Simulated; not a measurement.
# Ga2AsP: the effect of functional

Crystal: Ga2AsP.

```
As Ga P
1.0
     1.97812    1.14207    6.45976
    -1.97812    1.14207    6.45976
     0.00000   -2.28414    6.45976
As Ga P
1 2 1
Direct
  0.87507 0.87507 0.87507
  0.49751 0.49751 0.49751
  0.00244 0.00244 0.00244
  0.37498 0.37498 0.37498
```

The cell comes from a database or a generator and needn't be the stable form of this composition.

The cell isn't the ideal one: volume scaled by 1.02.

Alike in all runs:

* Program: an electronic-structure code
* Task: single point
* Potentials or basis: built-in PAW
* k mesh: 8 × 8 × 8
* Occupations: fermi-dirac, width 0.05 eV
* Spin: no spin polarisation

```tsv
functional	cutoff	gap on the mesh (eV)	pressure (GPa)	largest force (eV/Å)
LDA	420 eV (not typed: the program's choice for these potentials)	0.65	-3.9	0.01
PBEsol	420 eV (not typed: the program's choice for these potentials)	?	?	?
r2SCAN	500 eV (not typed: the program's choice for these potentials)	1.33	-1.5	0.02
```

**Question.** What does the run with functional PBEsol give?

**Answer.** gap on the mesh 0.79 eV; pressure -1.8 GPa; largest force 0.01 eV/Å.

Caveats: the PAW data sets come from PBE, with cores solved anew for the run's functional, which leaves a small shift of forces and pressure.

A k mesh can miss the band edges.

Wall-clock times with 4 atoms in the input: LDA single point, 8.8 s; PBEsol single point, 9.3 s; r2SCAN single point, 18 s. They ran on one thread of Intel Xeon at 2.3 GHz. The times give a sense of scale, and aren't a controlled comparison. The hosts were shared with other jobs. The program was a development build.
